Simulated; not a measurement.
**AlGaN2: zone-centre modes at 11 GPa**

Level of theory: DFT PBEsol, scalar-relativistic, plane waves, PAW. Plane waves to 420 eV; Γ-centred k mesh 12×12×6; fixed occupations. No spin polarisation. Phonons by linear response, acoustic sum rule imposed.

The cell, relaxed at 11 GPa:
```xyz
4
Lattice="3.0950 0.0000 0.0000 -1.5475 2.6804 0.0000 0.0000 0.0000 5.0075" Properties=species:S:1:pos:R:3 pbc="T T T"
Al    0.0000    0.0000    5.0069
Ga    1.5475    0.8935    2.4891
N     1.5475    0.8935    0.5622
N     0.0000    0.0000    3.1406
```

Other phases may be more stable at this pressure.

Q: Is this structure stable against zone-centre distortions?

A: Yes, at Γ: no optical mode is imaginary. Strains and other wave vectors aren't tested by this run.

Q: List the optical modes at Γ without the LO field (i marks imaginary ones).

A:
```tsv
frequency (cm⁻¹)	degeneracy	IR intensity of the level ((D/Å)²/amu)
178	2	0.02
438	1	1.92
607	2	27.68
629	1	29.36
688	2	30.35
744	1	1.60
```

Cost: 1 run of about 2.7 core-minutes, on Intel Xeon 6975P-C (Granite Rapids) (shared hosts).